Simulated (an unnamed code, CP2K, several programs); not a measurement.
Energy against volume for NaCd4As3 (from a published structure), at fixed shape and fractional coordinates, computed by several methods (PBE and r2SCAN, where shown, with plane waves in the unnamed code); the cell shown is that of r2SCAN. With free coordinates or axes held, a curve is too stiff, and on another method's shape its minimum isn't the method's own volume. It is trigonal, R-3m (No. 166); conventional cell a = 4.477 Å, c = 33.944 Å, 24.55 Å³ an atom. Na has 6 As at 3.16 Å; Cd has 4 As at 2.65–3.24 Å; Cd has 4 As at 2.67–2.83 Å; As has 4 Cd at 2.65–2.67 Å and 3 Na at 3.16 Å; As has 8 Cd at 2.83–3.24 Å. Computed at 0 K without zero-point motion; spin polarisation is off. Energies count from each curve's lowest point; fits are third-order Birch-Murnaghan.

```xyz
8
Lattice="2.2384 1.2923 11.3145 -2.2384 1.2923 11.3145 0.0000 -2.5847 11.3145" Properties=species:S:1:pos:R:3 pbc="T T T"
Na    0.0000    0.0000   16.9718
Cd    0.0000    0.0000    3.2434
Cd    0.0000    0.0000   30.7001
Cd    0.0000    0.0000   10.1531
Cd    0.0000    0.0000   23.7905
As    0.0000    0.0000    7.4831
As    0.0000    0.0000   26.4605
As    0.0000    0.0000    0.0000
```

PBE/SZV (CP2K), on the shape of the cell shown:

| V (Å³/atom) | E (meV/atom) |
| --- | --- |
| 21.602 | 194.54 |
| 23.075 | 85.39 |
| 24.547 | 24.04 |
| 26.020 | 0.00 |
| 27.493 | 2.68 |

V₀ = 26.56 Å³ an atom and B₀ = 48 GPa.

r2SCAN, on the shape of its own relaxed cell:
```tsv
V (Å³/atom)	E (meV/atom)
23.075	16.64
23.811	3.90
24.547	0.00
25.284	3.55
26.020	13.39
```
V₀ = 24.54 Å³ an atom and B₀ = 54 GPa.

light PBE (260 eV and a coarse mesh), on the shape of the cell shown:
```tsv
V (Å³/atom)	E (meV/atom)
22.584	54.09
23.566	20.98
24.547	3.20
25.529	0.00
26.511	6.16
27.493	14.69
```
The points scatter about the fit by more than 0.3 meV an atom, since at so low a cutoff the number of plane waves jumps with the volume, so no fit is quoted.

PBE, on the shape of its own relaxed cell:
```
V (Å³/atom)  E (meV/atom)
     23.808         14.92
     24.568          3.52
     25.328          0.00
     26.087          3.13
     26.847         11.84
```
V₀ = 25.33 Å³ an atom and B₀ = 47 GPa.

Question: PBE/DZVP (CP2K), on the shape of the cell shown, gives
```csv
V (Å³/atom),E (meV/atom)
21.602,126.04
23.075,46.51
24.547,7.42
26.020,0.00
27.493,15.07
```
What equilibrium volume and bulk modulus follow?

Answer: V₀ = 25.72 Å³ an atom and B₀ = 46 GPa.

Wall-clock times with 8 atoms in the input, where recorded: PBE single point in the unnamed code (11 runs), 1.6 to 6.4 s each; r2SCAN single point in the unnamed code (5 runs), 13 to 15 s each. They ran on 2 threads of AMD EPYC 9R14 (Zen 4). The hosts were shared with other jobs. The unnamed code was a development build.
